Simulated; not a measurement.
## AlGaN2 (P3m1), two-dimensional strain map

These are results of DFT PBEsol, scalar-relativistic, plane waves, PAW, not measurements. The runs took a 420 eV cutoff, a Γ-centred 9×9×6 mesh and Gaussian smearing (0.05 eV). No spin polarisation. Energies are free energies at this smearing, counted from the undisturbed cell; pressure is positive in compression.

Zero of the scan (as given, not relaxed at this level; it stands at 0.2 GPa, and it needn't be the usual structure):

```xyz
4
Lattice="3.1453 0.0000 0.0000 -1.5726 2.7239 0.0000 0.0000 0.0000 5.0969" Properties=species:S:1:pos:R:3 pbc="T T T"
Al    3.1453    0.0000    5.0931
Ga    1.5726    0.9080    2.5340
N     1.5726    0.9080    0.5699
N     3.1453    0.0000    3.2017
```

The cell is strained by p along both x and y and by q along z, fractional coordinates fixed. Points are written (p, q).

Energy above the undisturbed cell in meV/atom (a dash: not computed):

```csv
p \ q,-0.080,-0.040,0.000,0.040,0.080
-0.080,500.5,361.1,296.7,286.6,315.9
-0.040,226.9,–,66.0,–,118.6
0.000,125.1,28.1,0.0,21.6,78.6
0.040,144.7,–,50.6,–,150.1
0.080,247.7,–,181.5,–,298.6
```

Pressure in GPa:

```
 p \ q  -0.080  -0.040  0.000  0.040  0.080
-0.080    81.7    63.3   49.2   38.3   29.8
-0.040    46.0       –   19.8      –    5.0
 0.000    21.6     9.2    0.2   -6.4  -11.2
 0.040     5.1       –  -12.7      –  -21.5
 0.080    -5.8       –  -20.7      –  -27.7
```

Gap on the k-mesh in eV:

| p \ q | -0.080 | -0.040 | 0.000 | 0.040 | 0.080 |
| --- | --- | --- | --- | --- | --- |
| -0.080 | 4.62 | 4.09 | 3.44 | 2.74 | 2.01 |
| -0.040 | 4.10 | – | 3.22 | – | 2.10 |
| 0.000 | 3.37 | 3.16 | 2.82 | 2.39 | 1.94 |
| 0.040 | 2.72 | – | 2.29 | – | 1.62 |
| 0.080 | 2.18 | – | 1.71 | – | 1.22 |

Time and hardware: 19 of the runs behind this (PBEsol single point; inputs of 4 atoms) took 1.5 to 2.6 s of wall time each (median 1.9 s), on one thread (processor not recorded). Launch command: `dft run input.yaml --threads 1 --pin off --max-ram 1228MiB --backend cpu --events-out ev --progress --plain --runs-dir out`. The program was a development build.
